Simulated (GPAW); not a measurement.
SnSb (Stistaite):

```xyz
2
Lattice="2.1534 1.2433 3.5737 -2.1534 1.2433 3.5737 0.0000 -2.4865 3.5737" Properties=species:S:1:pos:R:3 pbc="T T T"
Sb    0.0000    0.0000    5.3606
Sn    0.0000    0.0000    0.0000
```

```yaml
Program: GPAW 26.7.0
Task: relaxation of cell and atoms
Functional: PBE
Potentials_or_basis: GPAW PAW data sets (gpaw-data 1.2.1)
Cutoff: 600 eV
Basis: pw
k_mesh: 5 × 5 × 5
Occupations: fermi-dirac, width 0.05 eV
Spin: no spin polarisation
```

At the start: pressure 1.3 GPa; volume 28.70 Å³/atom.

Problem. How do energy, volume and symmetry change on relaxing?

Solution. Over 6 steps the energy falls by 3.2 meV/atom and the volume is 29.43 Å³/atom (+2.5 %); space group Fm-3m (No. 225, to 0.05 Å).

Step by step:
```
step  energy change (eV)  largest force (eV/Å)  pressure (GPa)  volume (Å³)
   1              0.0000                0.0000            1.27        57.41
   2             -0.0021                0.0000            0.99        57.69
   3             -0.0059                0.0000           -0.04        58.79
   4             -0.0060                0.0000           -0.08        58.84
   5             -0.0063                0.0000           -0.15        58.93
   6             -0.0064                0.0000           -0.10        58.87
```

Final structure:
```xyz
2
Lattice="2.1825 1.2601 3.5675 -2.1825 1.2601 3.5675 0.0000 -2.5202 3.5675" Properties=species:S:1:pos:R:3 pbc="T T T"
Sb    0.0000    0.0000    5.3513
Sn    0.0000    0.0000    0.0000
```

Caveat: the real-space grid changes only in steps as the cell moves.

Cost: the PBE cell relaxation behind this (2 atoms in its input) took 74 s on one thread of Arm Neoverse V2. The host was shared with other jobs.
